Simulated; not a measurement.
MgAl2C2 (P-3m1) from a database of computed structures, relaxed with r2SCAN. Mg is surrounded by 6 C at 2.50 Å; Al is surrounded by 4 C at 2.00–2.19 Å; C is surrounded by 4 Al at 2.00–2.19 Å and 3 Mg at 2.50 Å.

Space group P-3m1 (No. 164). a = 3.373 Å, b = 3.373 Å, c = 5.784 Å, α = 90.00°, β = 90.00°, γ = 120.00°
```
atom  site  symmetry       x       y       z
  Mg    1a      -3m.  0.0000  0.0000  0.0000
  Al    2d       3m.  0.6667  0.3333  0.3505
   C    2d       3m.  0.3333  0.6667  0.2703
```

3 runs of the program on this cell differ in the functional (and in the settings that go with it). Levels are in eV from each run's valence top; v1 is the last filled band, c1 the first empty one.

Run A, mean stress -4.0 GPa (compression positive):
```tsv
point	v4	v3	v2	v1	c1	c2
Γ	-1.09	-0.24	-0.20	-0.20	3.41	4.58
M	-3.67	-2.57	-2.15	-1.03	1.99	4.39
K	-4.77	-3.33	-2.61	-2.61	2.35	5.88
A	-0.92	-0.92	-0.40	-0.40	4.48	5.36
L	-2.36	-1.87	-1.56	-1.40	1.89	3.57
H	-5.23	-4.11	-1.10	-1.10	3.51	3.51
```

Run B, mean stress -0.7 GPa (compression positive):
```tsv
point	v4	v3	v2	v1	c1	c2
Γ	-1.27	-0.29	-0.29	-0.24	4.34	5.63
M	-4.04	-2.90	-2.28	-1.20	2.79	5.39
K	-5.27	-3.72	-2.86	-2.86	3.24	7.03
A	-1.08	-1.08	-0.52	-0.52	5.48	6.49
L	-2.66	-2.09	-1.70	-1.61	2.65	4.51
H	-5.76	-4.52	-1.22	-1.22	4.43	4.43
```

Run C, mean stress 0.0 GPa (compression positive):
```tsv
point	v4	v3	v2	v1	c1	c2
Γ	-1.16	-0.23	-0.23	-0.23	3.86	5.15
M	-3.80	-2.70	-2.15	-1.09	2.44	4.92
K	-4.92	-3.46	-2.70	-2.70	2.93	6.49
A	-0.98	-0.98	-0.45	-0.45	4.99	6.03
L	-2.48	-2.00	-1.61	-1.47	2.26	4.11
H	-5.38	-4.20	-1.17	-1.17	3.99	3.99
```

**Question.** Match the runs to LDA, r2SCAN, HSE06.

**Answer.** A is LDA, B is HSE06, C is r2SCAN. In order of the gap: LDA 1.72, r2SCAN 2.12, HSE06 2.49 eV. The stress vanishes for r2SCAN, which relaxed the cell.

Calculated for a static, non-magnetic cell.

The program warns that its thresholds are loose for a hybrid's stress.

The meshes of the hybrids are coarse, so their gaps aren't converged to the digits shown.

Run times: 6 timed runs behind this (inputs of 5 atoms) took 0.87 to 22 s of wall time each (median 1.9 s), on 4 threads of Intel Xeon Platinum 8488C (Sapphire Rapids). Of these: LDA single point, 0.87 s; r2SCAN single point, 1.9 s; r2SCAN relaxation, 8.4 s; HSE06 single point, 22 s. Launch command: `dft run input.yaml --threads 4 --pin off --max-ram 5529MiB --backend cpu --events-out ev --progress --plain --runs-dir out`. The times give a sense of scale, and aren't a controlled comparison. The hosts were shared, and the program was a development build.
